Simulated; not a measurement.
**TlI: pressure against volume**

The task here is to estimate one member of a computed series from the others.

Program: an electronic-structure code. Level of theory: DFT PBE, scalar-relativistic. These are calculated values, not measurements.

## Starting point

Symmetry: Pm-3m, No. 221, cubic system. Conventional cell: a = 4.238 Å, b = 4.238 Å, c = 4.238 Å, α = 90.00°, β = 90.00°, γ = 90.00°. Around Tl (site symmetry m-3m) lie 8 I at 3.67 Å. Around I (site symmetry m-3m) lie 8 Tl at 3.67 Å.

As a file:

```cif
data_structure
_symmetry_space_group_name_H-M 'P 1'
_symmetry_Int_Tables_number 1
_cell_length_a 4.2382
_cell_length_b 4.2382
_cell_length_c 4.2382
_cell_angle_alpha 90.000
_cell_angle_beta 90.000
_cell_angle_gamma 90.000
_cell_volume 76.13
loop_
_atom_site_label
_atom_site_type_symbol
_atom_site_fract_x
_atom_site_fract_y
_atom_site_fract_z
_atom_site_occupancy
Tl1 Tl 0.00000 0.00000 0.00000 1
I1 I 0.50000 0.50000 0.50000 1
```

The cell is one relaxed in the Materials Project, used as it stands.

Atoms are numbered in the order of the input: Tl1, I2.

The first run:

File input.yaml:

```yaml
crystal:
  lattice:
    - [4.1663663088, 0.0, 0.0]
    - [0.0, 4.1663663088, 0.0]
    - [0.0, 0.0, 4.1663663088]
  atoms:
    - { symbol: Tl, position: [0.0, 0.0, 0.0] }
    - { symbol: I, position: [0.5, 0.5, 0.5] }
kpoints:
  mp_grid: { grid: [6, 6, 6] }
scf:
  occupations: { method: fermi_dirac, width: 0.01 }
hamiltonian:
  xc: pbe
  pseudopotentials: { kind: all_electron, lapw: { basis_error: 0.0005 } }
output:
  forces: true
  stress: true
  eigenvalues: true
```

Among the steps run: Volume × 0.95, LAPW; Volume × 0.95, PAW; Volume × 0.95, crystal datasets; Volume × 0.975, LAPW; Volume × 0.975, PAW; Volume × 1.025, LAPW; Volume × 1.025, PAW; Volume × 1.05, LAPW; Volume × 1.05, PAW; Volume × 1.05, crystal datasets.

One of the session's tables, all rows but one given; the rest of the session is left out.

It belongs to the step «The equation of state». 

```
          method  volume (Å³/atom)  pressure (GPa)  gap on the k mesh (eV)
            LAPW            36.161            1.76                    1.54
            LAPW            37.113            1.14                    1.63
            LAPW            38.064            0.61                    1.71
            LAPW            39.016            0.15                    1.79
            LAPW            39.968           -0.24                    1.86
             PAW            36.161            1.75                    1.53
             PAW            37.113            1.14                    1.63
             PAW            38.064            0.61                    1.71
             PAW            39.016            0.15                    1.79
             PAW            39.968           -0.24                    1.86
crystal datasets            36.161               ?                       ?
crystal datasets            38.064            0.61                    1.71
crystal datasets            39.968           -0.24                    1.86
```

Estimate the missing values for crystal datasets, 36.161.

**Answer.** pressure (GPa): 1.75; gap on the k mesh (eV): 1.54.

Limits of these values: Warnings in the runs' records: gradients without spin orbit, crystal datasets made.

Cost: 13 timed runs behind this (inputs of 2 atoms) needed 3.2 to 11 s of wall time each (median 5.8 s), on one thread (processor not recorded). The program was a development build.
